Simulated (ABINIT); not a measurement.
The system is Ti2Ag.

```
Ag Ti
1.0
    -1.47266    1.47266    5.91196
     1.47266   -1.47266    5.91196
     1.47266    1.47266   -5.91196
Ag Ti
1 2
Direct
  0.00000 0.00000 0.00000
  0.67151 0.67151 0.00000
  0.32849 0.32849 0.00000
```

The cell comes from a database or a generator and needn't be the stable form of this composition.

```yaml
Program: ABINIT 10.8.3 (patched build)
Task: relaxation of cell and atoms
Functional: PBEsol
Potentials_or_basis: JTH PAW PBE v2.0
Cutoff: 463 eV
k_mesh: 9 × 9 × 9
Occupations: fermi-dirac, width 0.05 eV
Spin: no spin polarisation
```

At the start: pressure -3.2 GPa; volume 17.10 Å³/atom.

Where does the relaxation end?

Over 14 steps the energy falls by 4.7 meV/atom and the volume is 16.63 Å³/atom (-2.7 %); space group I4/mmm (No. 139, to 0.05 Å).

Step by step:
| step | energy change (eV) | largest force (eV/Å) | pressure (GPa) | volume (Å³) |
| --- | --- | --- | --- | --- |
| 1 | 0.0000 | 0.0155 | -3.18 | 51.29 |
| 2 | -0.0082 | 0.0024 | -2.09 | 50.79 |
| 3 | -0.0031 | 0.4116 | 0.83 | 49.75 |
| 4 | -0.0129 | 0.0786 | -0.77 | 50.20 |
| 5 | -0.0134 | 0.0708 | -0.47 | 50.08 |
| 6 | -0.0139 | 0.0036 | 0.01 | 49.91 |
| 7 | -0.0139 | 0.0012 | 0.01 | 49.91 |
| 8 | -0.0140 | 0.0064 | 0.02 | 49.91 |
| 9 | -0.0140 | 0.0129 | 0.02 | 49.90 |
| 10 | -0.0140 | 0.0201 | 0.02 | 49.90 |
| 11 | -0.0141 | 0.0188 | 0.02 | 49.90 |
| 12 | -0.0141 | 0.0166 | 0.15 | 49.85 |
| 13 | -0.0141 | 0.0117 | 0.03 | 49.89 |
| 14 | -0.0141 | 0.0092 | 0.03 | 49.89 |

Final structure:
```xyz
3
Lattice="-1.4546 1.4546 5.8950 1.4546 -1.4546 5.8950 1.4546 1.4546 -5.8950" Properties=species:S:1:pos:R:3 pbc="T T T"
Ag    0.0000    0.0000    0.0000
Ti    0.0000    0.0000    7.9135
Ti    0.0000    0.0000    3.8766
```

Caveat: the PAW data sets were made with another functional, which shifts forces and pressure a little.

The PBEsol cell relaxation behind this (3 atoms in its input) took 37 min of wall time on one thread of Arm Neoverse V2. Launch command: `abinit run.abi > log 2>&1`. The host was shared with other jobs.
